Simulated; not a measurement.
AlRh:

```
Rh Al
1.0
     2.97732    0.00000    0.00000
     0.00000    2.97732    0.00000
     0.00000    0.00000    2.97732
Rh Al
1 1
Direct
  0.50000 0.50000 0.50000
  0.00000 0.00000 0.00000
```

The cell comes from a database or a generator and needn't be the stable form of this composition.

- Program: an electronic-structure code
- Task: single point
- Functional: PBEsol
- Potentials or basis: all-electron LAPW, scalar-relativistic
- Cutoff: 246 eV (chosen from the basis error)
- Basis error allowed: 0.001 eV/atom
- k mesh: 9 × 9 × 9
- Occupations: fermi-dirac, width 0.05 eV
- Spin: no spin polarisation

On this cell: pressure -1.2 GPa; largest force zero by symmetry; band gap on the k mesh none (metal or under the smearing width).

The same run follows on a disturbed copy (atoms moved at random, drawn with an rms of 0.05 Å):

```
CELL_PARAMETERS angstrom
2.97732 0.00000 0.00000
0.00000 2.97732 0.00000
0.00000 0.00000 2.97732
ATOMIC_POSITIONS crystal
Rh 0.52445 0.52278 0.51101
Al 0.99278 0.00639 0.00155
```

Q: What does the disturbed cell give?

A: The energy (extrapolated to zero smearing) moves by +19.4 meV/atom; pressure -0.3 GPa; largest force 0.714 eV/Å; band gap on the k mesh none (metal or under the smearing width).

Forces in eV/Å, atoms in the order of the input:
```
Rh  -0.609 -0.322 -0.187
Al   0.609  0.322  0.187
```

Stress tensor (GPa, compression positive):
```
-0.53  0.73  0.42
 0.73 -0.24  0.22
 0.42  0.22 -0.17
```

Cost: of two timed runs behind this (PBEsol single point; inputs of 2 atoms), the shorter took 5.6 s of wall time and the longer 83 s, on one thread of Arm Neoverse V2. Launch command: `dft run input.yaml --threads 1 --pin off --max-ram 3072MiB --backend cpu --events-out ev --progress --plain --runs-dir out`. The hosts were shared, and the program was a development build.
